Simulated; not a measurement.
# LaMnSbO (P4/nmm): further runs on one cell

Aim: for LaMnSbO (P4/nmm) in the cell below, make these runs: field gradients and densities at the nuclei; the cell as listed in the source, atoms relaxed.

Program: an electronic-structure code. Level of theory: DFT PBE+U (U_eff = 3.9 eV on Mn 3d), scalar-relativistic, plane waves, PAW. These are calculated values, not measurements.

## Step 1: The system as given

Symmetry: P4/nmm, No. 129, tetragonal system. The conventional cell has a = 4.306 Å, b = 4.306 Å, c = 9.739 Å, α = 90.00°, β = 90.00°, γ = 90.00°. Around La (site symmetry 4mm) lie 4 O at 2.43 Å. Around Mn (site symmetry -4m2) lie 4 Sb at 2.81 Å and 4 Mn at 3.04 Å. Sb (site symmetry 4mm) is surrounded by 4 Mn at 2.81 Å. Around O (site symmetry -4m2) lie 4 La at 2.43 Å.

Coordinates:

```cif
data_structure
_symmetry_space_group_name_H-M 'P 1'
_symmetry_Int_Tables_number 1
_cell_length_a 4.3058
_cell_length_b 4.3058
_cell_length_c 9.7389
_cell_angle_alpha 90.000
_cell_angle_beta 90.000
_cell_angle_gamma 90.000
_cell_volume 180.56
loop_
_atom_site_label
_atom_site_type_symbol
_atom_site_fract_x
_atom_site_fract_y
_atom_site_fract_z
_atom_site_occupancy
La1 La 0.00000 0.50000 0.88486 1
La2 La 0.50000 0.00000 0.11514 1
Mn1 Mn 0.00000 0.00000 0.50000 1
Mn2 Mn 0.50000 0.50000 0.50000 1
Sb1 Sb 0.50000 0.00000 0.68603 1
Sb2 Sb 0.00000 0.50000 0.31397 1
O1 O 0.50000 0.50000 0.00000 1
O2 O 0.00000 0.00000 0.00000 1
```

This cell comes from an earlier session at PBE+U (U_eff = 3.9 eV on Mn 3d): 22.570 Å³/atom at -0.02 GPa, on a 6×6×2 mesh. The large moments point both ways and cancel.

## Step 2: Field gradients and densities at the nuclei

Input file input.yaml:

```yaml
crystal:
  lattice:
    - [4.3058226162, 0.0, 0.0]
    - [0.0, 4.3058226162, 0.0]
    - [0.0, 0.0, 9.7389357519]
  atoms:
    - { symbol: La, position: [0.0, 0.5, 0.8848640646] }
    - { symbol: La, position: [0.5, 0.0, 0.1151359354] }
    - { symbol: Mn, position: [0.0, 0.0, 0.5], spin: 4.86 }
    - { symbol: Mn, position: [0.5, 0.5, 0.5], spin: -4.86 }
    - { symbol: Sb, position: [0.5, 0.0, 0.6860332817] }
    - { symbol: Sb, position: [0.0, 0.5, 0.3139667183] }
    - { symbol: O, position: [0.5, 0.5, 0.0] }
    - { symbol: O, position: [0.0, 0.0, 0.0] }
basis:
  ecutwfc: 420
  ecutrho_ratio: 4
kpoints:
  mp_grid: { grid: [6, 6, 2] }
hamiltonian:
  xc: pbe
  hubbard: { sites: [{ species: Mn, l: d, u_eff: 3.9 }] }
scf:
  occupations: { method: gaussian, width: 0.05 }
  lower_state_search: "off"
output:
  forces: true
  stress: true
  eigenvalues: true
  populations: true
  hubbard: { sites: [{ species: La, l: f }, { species: Mn, l: d }] }
  efg:
    contact_densities: true
    quadrupole_moments_barn: { Sb: -0.543, Mn: 0.33, O: -0.02558, La: 0.206 }
magnetization:
  spin_polarized: true
checkpoint:
  read: start.run
  write: ck
  compress: false
  write_wavefunctions: false
  write_every: 100000
```

It reads its starting density from start.run, saved by an earlier run on this cell.

Run with:

```sh
dft run input.yaml --threads 4 --pin off --max-ram 10240MiB --backend cpu --events-out ev --progress --plain --runs-dir out
```

What it wrote:

```text
Warning: checkpoint.read: spin seed differs: saved 6448844e4320…, current 22930fc41968…; the loaded state replaces the seed-built initial guess (but the starting_ns of a DFT+U solve that opens without the state's occupation matrices), so the run may converge into the producing seed's basin, or, where the symmetry group that follows from this deck's starting moments and starting_ns does not hold the saved magnetisation, lose that magnetisation at its first build. Where atoms have moved since the state was saved, this difference can also decide whether moments are moved with them. A self-consistent run of this deck without the state starts from its starting moments and, under a DFT+U term, its starting_ns
Warning: RAYON_NUM_THREADS=4 ignored (pool sized by the plan → 4); use --threads N
La: projections on atomic orbitals take those of the free atom [Kr 4d10] 4f0 5s2 5p6 5d1 6s2, of charge +0.00 (hamiltonian.pseudopotentials.projection_atoms); the dataset's partial waves leave at most 1.9e-5 of an orbital's norm unspanned inside its sphere
Mn: projections on atomic orbitals take those of the free atom [Ne] 3s2 3p6 3d5 4s2, of charge +0.00 (hamiltonian.pseudopotentials.projection_atoms); the dataset's partial waves leave at most 9.0e-7 of an orbital's norm unspanned inside its sphere
Sb: projections on atomic orbitals take those of the free atom [Kr] 4d10 5s2 5p3, of charge +0.00 (hamiltonian.pseudopotentials.projection_atoms); the dataset's partial waves leave at most 3.6e-6 of an orbital's norm unspanned inside its sphere
O: projections on atomic orbitals take those of the free atom [He] 2s2 2p4, of charge +0.00 (hamiltonian.pseudopotentials.projection_atoms); the dataset's partial waves leave at most 1.9e-8 of an orbital's norm unspanned inside its sphere
Sb, La: output.efg is read without spin–orbit coupling, which moves field gradients at and beside such atoms by some per cent and up to a factor of two; PAW files take it under magnetization.noncollinear and magnetization.spin_orbit
Engine: dft, aarch64-unknown-linux-gnu
Pseudopotentials: kind: paw
Pseudopotential: La, paw, valence charge 11, recommended cutoff 420 eV (normal), La.paw
Pseudopotential: Mn, paw, valence charge 15, recommended cutoff 420 eV (normal), Mn.paw
Pseudopotential: Sb, paw, valence charge 15, recommended cutoff 420 eV (normal), Sb.paw
Pseudopotential: O, paw, valence charge 6, recommended cutoff 420 eV (normal), O.paw
Functional definition: PBE
  parameter kappa = 0.804
  parameter beta = 0.06672455060314922
  exchange = pbe_x(kappa = kappa, mu = beta*pi^2/3)
  correlation = pbe_c(beta = beta)
Crystal: 8 atoms, lattice volume = 180.561 Å³
Basis set: ecut = 420 eV, 3497 PW (Γ), exchange–correlation on 60×60×144 points (8 copies of the dense FFT grid, shifted against one another)
Bands: 63, of which v1, the nominal top of the filled ones, is band 47 counted from 1 (46 counted from 0)
Symmetry: 8 space group operations
Space group: P-4m2 (ITA 115), of the structure as read, at distance tolerance 5.7e-5 Å
Magnetic group: BNS 129.418 (UNI 1078), of the structure as read, at distance tolerance 5.7e-5 Å
k-points: 20 of 72
Non-local potential: La, projectors of the file, l = 0: 3, l = 1: 2, l = 2: 2, l = 3: 3
Non-local potential: Mn, projectors of the file, l = 0: 3, l = 1: 2, l = 2: 3, l = 3: 1
Non-local potential: Sb, projectors of the file, l = 0: 2, l = 1: 2, l = 2: 2, l = 3: 2
Non-local potential: O, projectors of the file, l = 0: 2, l = 1: 2, l = 2: 1
PAW form: soft (Blöchl's): semilocal exchange-correlation on the pseudo side does not see the compensation charge
PAW one-centre angular grid: La, 590 points (default); XC on 64 Gauss nodes
PAW one-centre angular grid: Mn, 590 points (default); XC on 64 Gauss nodes
PAW one-centre angular grid: Sb, 590 points (default); XC on 64 Gauss nodes
PAW one-centre angular grid: O, 110 points (default); XC on 64 Gauss nodes
Initial density: read from a saved state, or passed on in memory by an earlier SCF of this step, an earlier step, the calling program or the single point that the run made first
Stability of the state it starts from, as read at its close in the collinear treatment: not read negative (Ritz values of 1 − χ₀K, real part plus size of imaginary part, from 1.0 to 1.1, by its mixing steps under the symmetry group of the SCF that read it); its run was given moments
Starting moments: Σ|m| = 9.72 μB on 2 of 8 sites; this step starts from the density that it was given
Initial wavefunctions: pseudopotential atomic-orbital guess
Functional: x = pbe(κ = 0.804, μ = 0.2195149727645171), c = pbe(β = 0.06672455060314922)
iter 1 solved again at ethr=2.99e-6 eV; its pass at ethr=3.10e-3 eV (dr2=2.81e-3 eV) is discarded
SCF iter   1: F=—  HF=-34407.915477 eV  |F-HF|=—  |Δ(HF+E_count)|=         —  Δρ=1.96e-6 (↑1.96e-6 ↓1.94e-6)  dr2=4.13e-8  dr2_m=4.86e-10  M=0.000 μB ∫|m|=9.629 μB  β_m=0.30  ethr=2.99e-6  ⟨swp⟩=3.0  Hψ=15624  notcnv=0
eigensolver tolerance schedule: the retry pair's looser diagonalisation over-reported the residual by 68013.60 of it (diagonalisation noise at an unbounded share of the residual, at the tolerance the schedule requests for it); recorded, not acted on — ethr = c·dr2/N_el stays at c = 1.0e-1
preconditioner: auto → Resta (q_TF=auto, 2.447 Å⁻¹)  ε∞=5.0  [insulator: Δε(μ)=0.853 eV  Ē_g=10.147 eV  σ=0.050 eV  W_gap=1.00  n_scr=54 (ndim 8)  ℏωp=20.3 eV  f_vac=0.001  D(μ)=0.00/eV (n_scr^D=0)  ε∞_Penn≈5.0]
spin=Collinear: Resta preconditioning applied to the charge; magnetization (m = ρ↑ − ρ↓) channel mixes plain (no charge-response kernel on spin).
SCF iter   2: F=—  HF=-34407.915487 eV  |F-HF|=—  |Δ(HF+E_count)|=   9.86e-6  Δρ=7.16e-7 (↑7.16e-7 ↓7.11e-7)  dr2=5.28e-9  dr2_m=8.47e-11  M=0.000 μB ∫|m|=9.629 μB  β_m=0.26  ethr=4.40e-11  ⟨swp⟩=9.8  Hψ=14395  notcnv=0
SCF iter   3: F=-34407.915487 eV  HF=-34407.915487 eV  |F-HF|=2.48e-9  |Δ(HF+E_count)|=   1.04e-9  Δρ=4.98e-7 (↑4.98e-7 ↓4.95e-7)  dr2=2.66e-9  dr2_m=4.56e-11  M=0.000 μB ∫|m|=9.629 μB  ethr=5.62e-12  ⟨swp⟩=2.0  Hψ=5528  notcnv=0
SCF 1 converged in 3 iterations: F = -34407.915487 eV  dr2 = 2.66e-9
SCF converged after 3 iterations
Magnetization: 0.0000 μB (47.0000 up, 47.0000 down)
Absolute magnetization: 9.6361 μB (∫|ρ↑−ρ↓|, with the PAW one-centre terms)
Spin contamination: 4.8974 ħ² per cell (⟨S²⟩ above its minimum at these occupations)
Per-site moments (μB) at R_I (Å): [(2.524728411687214e-9, 1.0013087318508438), (2.52472862656056e-9, 1.0013087318508438), (4.4222745399300445, 1.1606964101514847), (-4.422274574374116, 1.1606964101514847), (3.033316508760871e-8, 1.1606964101514847), (3.0333165479214615e-8, 1.1606964101514847), (0.005997337824221264, 1.0013087318508438), (-0.005997348741854957, 1.0013087318508438)]
Free energy (F): -34407.915487 eV
Harris-Foulkes:  -34407.915487 eV  (|F-HF|=2.48e-9)
Internal energy: -34407.915487 eV  (E = F + TS)
E sigma→0 (E₀):  -34407.915487 eV
Fermi energy:    11.035329 eV
--- Per-component energies (eV) ---
  E_band       = -1018.485368
  E_kinetic    = 1742.442520
  E_local      = -10267.030131  (includes V_loc(G=0)·N_el)
  E_nonlocal   = 1516.818660
  E_hartree    = 4387.374391
  E_xc         = -926.011581
  E_vxc        = -960.908174  (∫ρ·V_xc dr)
  E_hubbard    = 1.612430  (on-site DFT+U / exact-exchange correction)
  E_vhub       = -17.608006  (the Hubbard potential's part of the band-sum identity)
  E_paw        = -22914.517007  (= ΣΔE_a)
  E_vpaw       = -1806.956421  (= ΣTr[D̂ρ^β])
  E_aug_tail   = 0.004776  (compensation charges beyond the density's cutoff)
  E_ewald      = -7948.609545
  E_smearing   = -0.000000  (= −TS)
  E_closure    = -0.000000  (closes the sum)
  Σ components = -34407.915487   (vs F -34407.915487, Δ=0.00e0)
--- Forces (eV/Å), atoms counted from 1 ---
  atom   1  La    -0.00000000     0.00000000     0.00785624
  atom   2  La     0.00000000    -0.00000000    -0.00785624
  atom   3  Mn     0.00000000    -0.00000000    -0.00000000
  atom   4  Mn    -0.00000000     0.00000000     0.00000000
  atom   5  Sb     0.00000000     0.00000000    -0.00312313
  atom   6  Sb    -0.00000000    -0.00000000     0.00312313
  atom   7  O     -0.00000000    -0.00000000     0.00000000
  atom   8  O      0.00000000     0.00000000    -0.00000000
  max |Σ_I F_I| component: 4.48e-24 eV/Å
--- Stress (GPa, compression-positive) ---
       -0.016888       0.000000       0.000000
        0.000000      -0.016888       0.000000
        0.000000       0.000000      -0.023419
  P = ⅓ Tr σ = -0.0191 GPa (-0.191 kbar)
--- PAW observables at the nuclei: V_zz in 10²¹ V/m², potentials from the cell's mean, atoms counted from 1 ---
  atom   1  La V_zz =   +12.582019   η = 0.0000   by run symmetry: allowed   C_q = +62.6718 MHz
            electrostatic potential = -9875.422943 V   contact ρ = 2247069.963488 e/Å³   contact ρ_s (e/Å³): all electrons -0.000000, valence +0.000000
  atom   2  La V_zz =   +12.582019   η = 0.0000   by run symmetry: allowed   C_q = +62.6718 MHz
            electrostatic potential = -9875.422943 V   contact ρ = 2247069.963488 e/Å³   contact ρ_s (e/Å³): all electrons -0.000000, valence +0.000000
  atom   3  Mn V_zz =    +0.077238   η = 0.0000   by run symmetry: allowed   C_q = +0.6163 MHz
            electrostatic potential = -3030.488772 V   contact ρ = 87790.881424 e/Å³   contact ρ_s (e/Å³): all electrons -0.145906, valence +8.844453
  atom   4  Mn V_zz =    +0.077244   η = 0.0000   by run symmetry: allowed   C_q = +0.6164 MHz
            electrostatic potential = -3030.488772 V   contact ρ = 87790.881424 e/Å³   contact ρ_s (e/Å³): all electrons +0.145907, valence -8.844454
  atom   5  Sb V_zz =    +1.223667   η = 0.0000   by run symmetry: allowed   C_q = -16.0664 MHz
            electrostatic potential = -8411.270875 V   contact ρ = 1350058.257697 e/Å³   contact ρ_s (e/Å³): all electrons +0.000003, valence +0.000002
  atom   6  Sb V_zz =    +1.223667   η = 0.0000   by run symmetry: allowed   C_q = -16.0664 MHz
            electrostatic potential = -8411.270875 V   contact ρ = 1350058.257697 e/Å³   contact ρ_s (e/Å³): all electrons +0.000003, valence +0.000002
  atom   7  O  V_zz =    -0.149173   η = 0.0000   by run symmetry: allowed   C_q = +0.0923 MHz
            electrostatic potential = -626.713383 V   contact ρ = 2158.135144 e/Å³   contact ρ_s (e/Å³): all electrons +0.015668, valence +0.024173
  atom   8  O  V_zz =    -0.149172   η = 0.0000   by run symmetry: allowed   C_q = +0.0923 MHz
            electrostatic potential = -626.713385 V   contact ρ = 2158.135145 e/Å³   contact ρ_s (e/Å³): all electrons -0.015668, valence -0.024173
--- Band table (eV; the first three rows and the last of 40) ---
  k-point 0 ↑: bands = ["-71.7364", "-67.0106", "-40.4778", "-40.4778", "-40.4498", "-35.8386", "-35.8386", "-35.8035", "-21.7973", "-21.6142", "-17.3456", "-17.3456", "-17.3366", "-17.3366", "-17.3360", "-17.3357", "-17.3223", "-17.3212", "-17.3205", "-17.3199", "-8.3251", "-7.3581", "-5.6870", "-5.6870", "-5.3256", "-5.2068", "-5.2068", "-4.3247", "0.8090", "1.5745", "4.9187", "4.9232", "5.0796", "5.0796", "5.1848", "6.0582", "6.3857", "6.5629", "6.5629", "7.1311", "7.4070", "7.4070", "9.4661", "9.4661", "10.1707", "10.6090", "10.6090", "11.6907", "11.8960", "12.7277", "12.7304", "12.7924", "12.9282", "13.0247", "13.0591", "13.0591", "13.0952", "13.0952", "13.1462", "13.1967", "13.1967", "13.2443", "13.2482"]
  k-point 1 ↑: bands = ["-71.7364", "-67.0106", "-40.4778", "-40.4778", "-40.4498", "-35.8387", "-35.8387", "-35.8036", "-21.7973", "-21.6143", "-17.3456", "-17.3456", "-17.3366", "-17.3366", "-17.3360", "-17.3357", "-17.3223", "-17.3212", "-17.3205", "-17.3199", "-8.3250", "-7.3581", "-5.6870", "-5.6870", "-5.3275", "-5.2068", "-5.2068", "-4.3221", "0.8049", "1.5902", "4.8610", "4.9751", "5.0791", "5.0791", "5.1848", "5.7162", "6.3877", "6.5713", "6.5713", "7.3854", "7.3854", "7.9673", "9.3807", "9.5374", "9.5374", "10.5330", "10.5330", "11.7678", "12.1354", "12.3727", "12.7277", "12.9105", "12.9247", "13.0194", "13.0194", "13.1031", "13.1031", "13.1575", "13.1911", "13.1911", "13.1983", "13.3694", "13.3907"]
  k-point 2 ↑: bands = ["-71.7364", "-67.0105", "-40.4778", "-40.4777", "-40.4498", "-35.8389", "-35.8388", "-35.8036", "-21.7790", "-21.6201", "-17.3459", "-17.3456", "-17.3368", "-17.3366", "-17.3356", "-17.3346", "-17.3219", "-17.3207", "-17.3205", "-17.3203", "-8.3932", "-7.7033", "-5.6490", "-5.4304", "-5.2935", "-5.2321", "-5.1874", "-4.1871", "0.9342", "1.6248", "4.9358", "4.9899", "5.0885", "5.1106", "5.1623", "6.1964", "6.3666", "6.5729", "6.6247", "6.9860", "7.2592", "7.7816", "8.4965", "9.5595", "9.6684", "10.0219", "10.5908", "11.9379", "12.4244", "12.7069", "12.7731", "12.8213", "12.8375", "12.9710", "13.0361", "13.0422", "13.1099", "13.1443", "13.1462", "13.1908", "13.2325", "13.2985", "13.3296"]
  k-point 19 ↓: bands = ["-71.7358", "-67.0113", "-40.4782", "-40.4782", "-40.4497", "-35.8392", "-35.8392", "-35.8035", "-21.6545", "-21.6545", "-17.3485", "-17.3458", "-17.3382", "-17.3367", "-17.3304", "-17.3304", "-17.3223", "-17.3223", "-17.3170", "-17.3170", "-8.8692", "-8.8618", "-5.5788", "-5.5788", "-5.3717", "-5.3665", "-3.5777", "-3.5706", "1.9649", "1.9649", "4.7268", "5.1417", "5.2622", "5.4386", "5.4386", "6.2513", "6.2513", "6.6267", "7.0673", "7.0673", "7.5602", "7.6950", "7.8392", "8.1796", "8.2072", "8.7098", "8.7098", "11.6334", "11.6334", "11.9928", "12.8781", "12.9206", "12.9486", "13.0458", "13.0466", "13.0466", "13.0678", "13.0727", "13.2280", "13.2677", "13.3090", "13.3090", "13.3975"]
Occupation matrices written to <dir>
--- Löwdin populations: 8 sites ---
  site symbol       q [e]    m [muB]
     0     La     10.2340    -0.0000
     1     La     10.2340    -0.0000
     2     Mn     14.0629     4.6328
     3     Mn     14.0629    -4.6328
     4     Sb     15.9298     0.0000
     5     Sb     15.9298     0.0000
     6      O      6.5353     0.0065
     7      O      6.5353    -0.0065
  spilling = 0.005064 (of n_electrons = 94.000000)
--- Occupation matrices: 4 shells (run DFT+U table (all-electron-ortho-atomic); ε = 2.12e-4) ---
  La0 f_4F: site group C4v (4mm)
  La0 f_4F up     Tr n = 0.1305  λ = 0.011 0.011 0.017 0.021 0.022 0.022 0.027  [2× yz2 0.43 E(1.00) | z3 0.99 A1(0.99) | xyz 1.00 B2(1.00) | 2× y(3x2-y2) 0.43 E(1.00) | z(x2-y2) 0.99 B1(0.99)]
  La0 f_4F dn     Tr n = 0.1305  λ = 0.011 0.011 0.017 0.021 0.022 0.022 0.027  [2× xz2 0.43 E(1.00) | z3 0.99 A1(0.99) | xyz 1.00 B2(1.00) | 2× x(x2-3y2) 0.43 E(1.00) | z(x2-y2) 0.99 B1(0.99)]
  La1 f_4F: site group C4v (4mm)
  La1 f_4F up     Tr n = 0.1305  λ = 0.011 0.011 0.017 0.021 0.022 0.022 0.027  [2× xz2 0.43 E(1.00) | z3 0.99 A1(0.99) | xyz 1.00 B2(1.00) | 2× x(x2-3y2) 0.43 E(1.00) | z(x2-y2) 0.99 B1(0.99)]
  La1 f_4F dn     Tr n = 0.1305  λ = 0.011 0.011 0.017 0.021 0.022 0.022 0.027  [2× yz2 0.43 E(1.00) | z3 0.99 A1(0.99) | xyz 1.00 B2(1.00) | 2× y(3x2-y2) 0.43 E(1.00) | z(x2-y2) 0.99 B1(0.99)]
  Mn2 d_3D: site group D2d (-42m)
  Mn2 d_3D up     Tr n = 4.9472  λ = 0.986 0.989 0.989 0.991 0.992  [xy 1.00 B1(1.00) | 2× xz 0.50 E(1.00) | z2 1.00 A1(1.00) | x2-y2 1.00 B2(1.00)]
  Mn2 d_3D dn     Tr n = 0.3945  λ = 0.047 0.062 0.087 0.099 0.099  [z2 1.00 A1(1.00) | x2-y2 1.00 B2(1.00) | xy 1.00 B1(1.00) | 2× xz 0.50 E(1.00)]
  Mn3 d_3D: site group D2d (-42m)
  Mn3 d_3D up     Tr n = 0.3945  λ = 0.047 0.062 0.087 0.099 0.099  [z2 1.00 A1(1.00) | x2-y2 1.00 B2(1.00) | xy 1.00 B1(1.00) | 2× xz 0.50 E(1.00)]
  Mn3 d_3D dn     Tr n = 4.9472  λ = 0.986 0.989 0.989 0.991 0.992  [xy 1.00 B1(1.00) | 2× xz 0.50 E(1.00) | z2 1.00 A1(1.00) | x2-y2 1.00 B2(1.00)]
  Tr n, λ and their labels are of the run-group-symmetrised matrices; stabiliser: 16 of 32 elements of G0×{1,Θ} (closed), max defect 2.1e-8 at τ = 4.5e-5
```

Wall time 16 s (4 threads of Arm Neoverse V1, shared host); peak memory 0.96 GiB.

This gives: volume 22.570 Å³/atom, pressure -0.02 GPa, gap on the mesh 0.85 eV, moments in the atoms' spheres Mn 4.42, -4.42 μB.

```csv
site,Vzz (10²¹ V/m²),η,isotope,CQ (MHz)
La1,12.582,0.00,139La,62.67
La2,12.582,0.00,139La,62.67
Mn3,0.077,0.00,55Mn,0.62
Mn4,0.077,0.00,55Mn,0.62
Sb5,1.224,0.00,121Sb,-16.07
Sb6,1.224,0.00,121Sb,-16.07
O7,-0.149,0.00,17O,0.09
O8,-0.149,0.00,17O,0.09
```

[end of part 1 of 2]
